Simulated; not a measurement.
Ti₃Zn₂O₈: field gradients at two levels of theory

Cell: a computed structure from the Materials Project (it need not be an observed phase).

```
Ti Zn O
1.0
     5.24905   -2.99562    0.00000
     5.24905    2.99562    0.00000
    -1.91596    0.00000    4.63675
Ti Zn O
3 2 8
Direct
  0.00000 0.00000 0.50000
  0.26697 0.73303 0.00000
  0.73303 0.26697 0.00000
  0.71500 0.71500 0.65189
  0.28501 0.28501 0.34811
  0.39465 0.39465 0.07331
  0.60535 0.60535 0.92669
  0.89231 0.89231 0.07848
  0.10769 0.10769 0.92152
  0.88704 0.34097 0.40995
  0.34097 0.88704 0.40995
  0.65903 0.11296 0.59005
  0.11296 0.65903 0.59005
```

Sites (sets of like atoms) are named by element and the number of their first atom in this list.

First run. Level of theory: DFT, PBE, plane waves and PAW, scalar-relativistic, 420 eV cutoff, Γ-centred 5×5×5 k-points, Fermi–Dirac smearing 0.02 eV.

```csv
site,atom,V_zz (10²¹ V/m²),η
Ti1,1,-1.71,0.94
Ti2,2,2.65,0.56
Zn,4,1.04,0.48
O6,6,3.24,0.48
O8,8,-2.07,0.75
O10,10,3.09,0.36
```

Second run. The same atoms and settings, except that the functional is r2SCAN and the cutoff is 500 eV.

Q: What does the second run give?

A: 

```json
{"site": "Ti1", "atom": "1", "V_zz": "-1.72", "η": "0.91", "change of V_zz": "-0.01"}
{"site": "Ti2", "atom": "2", "V_zz": "2.63", "η": "0.55", "change of V_zz": "-0.02"}
{"site": "Zn", "atom": "4", "V_zz": "1.04", "η": "0.52", "change of V_zz": "0.00"}
{"site": "O6", "atom": "6", "V_zz": "3.11", "η": "0.64", "change of V_zz": "-0.13"}
{"site": "O8", "atom": "8", "V_zz": "-2.11", "η": "0.60", "change of V_zz": "-0.04"}
{"site": "O10", "atom": "10", "V_zz": "2.93", "η": "0.33", "change of V_zz": "-0.16"}
```

The largest change of V_zz is on O10, from 3.09 to 2.93. In per cent, |V_zz| changes by 0 to +1 on Ti, 0 on Zn, -5 to +2 on O (all sites that start above 0.5). Where |V_zz| stays above 0.1, η moves most on O6, from 0.48 to 0.64.

For the second run: At this cell the r2SCAN pressure is -7 GPa, so with r2SCAN the cell would shrink if it were relaxed. The entry's cell may itself be off. The largest force is 0.3 eV/Å, so the atoms aren't at the calculated equilibrium and relaxing them would move these values. With these PAW files V_zz is typically within 2 to 3 % of all-electron values, but misses above 10 % occur on Zn.

Time and hardware: of two timed runs behind this (inputs of 13 atoms), the shorter took 36 s of wall time and the longer 81 s, on one thread of Arm Neoverse V1. Launch command: `dft run input.yaml --threads 1 --pin off --max-ram 2560MiB --backend cpu --events-out ev --progress --plain --runs-dir out`. The hosts were shared with other jobs. The program was a development build.
